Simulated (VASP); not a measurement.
**Ti: single point with PBEsol**

Crystal: Ti.

```
Ti
1.0
     2.86791    0.00000    0.00000
     0.00000    2.86791    0.00000
     1.43396    1.43396    2.02792
Ti
1
Direct
  0.00000 0.00000 0.00000
```

This isn't the form of Ti at room conditions, which is hcp.

The cell isn't the ideal one: bulk in the cell of the (1 0 0) plane.

| Quantity | Value |
| --- | --- |
| Program | VASP 6.6.1 |
| Task | single point |
| Functional | PBEsol |
| Potentials or basis | VASP PAW PBE potentials, release 64 (Ti_sv) |
| Cutoff | 520 eV |
| k mesh | 12 × 12 × 17 |
| Occupations | gaussian, width 0.1 eV |
| Spin | no spin polarisation |
| Dipole correction | no |
| Further INCAR settings | ALGO = Fast; EDIFF = 1e-06; NBANDS = 12; ISYM = 0 |

```yaml
Pressure: -0.3 GPa
Band_gap_on_the_k_mesh: none (metal or under the smearing width)
```

Levels at points of the mesh, in eV from the Fermi level:
```tsv
k point	band 3	band 4	band 5	band 6	band 7	band 8	band 9	band 10
(0.00, 0.00, 0.00)	-32.32	-32.32	-6.20	0.89	0.89	0.89	2.61	2.61
(0.50, 0.00, 0.00)	-32.42	-32.42	-2.70	0.74	0.76	0.76	3.76	3.76
(0.00, 0.50, 0.00)	-32.42	-32.42	-2.70	0.74	0.76	0.76	3.76	3.76
(0.50, 0.50, 0.00)	-32.59	-32.59	-2.74	-1.83	3.02	3.74	4.06	4.06
```

It took 2.1 min on 1 thread of Intel(R) Xeon(R) 6975P-C (Granite Rapids) (shared host), peak memory 0.34 GiB.

Caveat: the PAW data sets were made with another functional, which shifts forces and pressure a little; the run breaks the cell's symmetry a little.
